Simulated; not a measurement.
Wanted: the native input for a run.

| Quantity | Value |
| --- | --- |
| Task | band structure |
| Functional | PBEsol |
| Potentials or basis | all-electron LAPW, inner shells corrected to Dirac's equation |
| Cutoff | 266 eV (chosen from the basis error) |
| Basis error allowed | 0.002 eV/atom |
| k mesh | 9 × 9 × 4 |
| Occupations | fermi-dirac, width 0.05 eV |
| Spin | no spin polarisation |

The system is TaSeS.

```
Ta Se S
1.0
     3.43333    0.00000    0.00000
    -1.71666    2.97335    0.00000
     0.00000    0.00000    6.39995
Ta Se S
1 1 1
Direct
  0.00000 0.00000 0.01060
  0.66667 0.33333 0.74391
  0.33333 0.66667 0.24549
```

The cell comes from a database or a generator and needn't be the stable form of this composition.

One way to write it, as run:

input.yaml

```yaml
crystal:
  lattice:
    - [3.4333277683, 0.0, 0.0]
    - [-1.7166638842, 2.9733490669, 0.0]
    - [0.0, 0.0, 6.39995]
  atoms:
    - { symbol: Ta, position: [0.0, 0.0, 0.010597] }
    - { symbol: Se, position: [0.6666666667, 0.3333333333, 0.743908] }
    - { symbol: S, position: [0.3333333333, 0.6666666667, 0.245495] }
kpoints:
  mp_grid: { grid: [9, 9, 4] }
  band_path:
    path:
      - [0.0, 0.0, 0.0]
      - [0.5, 0.0, 0.0]
      - [0.3333333333, 0.3333333333, 0.0]
      - [0.0, 0.0, 0.0]
      - [0.0, 0.0, 0.5]
      - [0.5, 0.0, 0.5]
      - [0.3333333333, 0.3333333333, 0.5]
      - [0.0, 0.0, 0.5]
    npoints: 10
scf:
  occupations: { method: fermi_dirac, width: 0.05 }
hamiltonian:
  xc: pbesol
  pseudopotentials:
    kind: all_electron
    lapw: { basis_error: 0.002 }
    dirac_shells: { S: ["2p"], Se: ["3p"], Ta: ["4p", "4d"] }
output:
  forces: true
  stress: true
  eigenvalues: true
```

Potentials or basis: all-electron LAPW, inner shells corrected to Dirac's equation.

Command:

```sh
$ dft run input.yaml --threads 2 --pin off --max-ram 8192MiB --backend cpu --events-out ev --progress --plain --runs-dir out
```

Results of the run:

```
Pressure                : -4.3 GPa
Largest force           : 0.418 eV/Å
Band gap along the path : none (metal or under the smearing width)
```

Caveat: spin-orbit coupling is left out, which moves the levels of the heavy elements; this functional lacks dispersion, which binds the layers, so the pressure and a relaxed spacing across them are unreliable.

Run time: 40 s on 2 threads of Arm Neoverse V1 (shared host), peak memory 0.46 GiB.
